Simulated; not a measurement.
Take a crystal in which Tl has been replaced by Ga on all its sites, with the cell rescaled by a rough guess (in some cases also distorted within its space group) and nothing relaxed:

```yaml
crystal:
  lattice:
    - [2.60153, -1.65669, 0.00000]
    - [2.60153, 1.65669, 0.00000]
    - [-1.14445, 0.00000, 5.43784]
  atoms:
    - { symbol: Ga, position: [0.32707, 0.32707, 0.24303] }
    - { symbol: Sn, position: [0.67293, 0.67293, 0.75697] }
```

All numbers below come from an electronic-structure code, DFT PBEsol, scalar-relativistic, plane waves, PAW.

Plane waves to 420 eV, a k mesh through Γ of 16×16×8 on the computed 2-atom cell and Gaussian smearing (0.10 eV); no spin polarisation.

Q: What pressure does the cell carry?

A: The pressure is -0.9 GPa (positive in compression), so the cell would contract.

Q: Is it a metal on this mesh?

A: Yes, a band crosses the Fermi level.

Q: What is its energy against the elements in their standard states?

A: +0.102 eV/atom at this unrelaxed geometry, with the elements in the same functional.

Run times: 3 timed runs behind this (inputs of 2 to 4 atoms) took 4.8 to 38 s of wall time each, on 1 to 4 threads (processor not recorded). Of these: PBEsol single point, 38 s on one thread. The program was a development build.
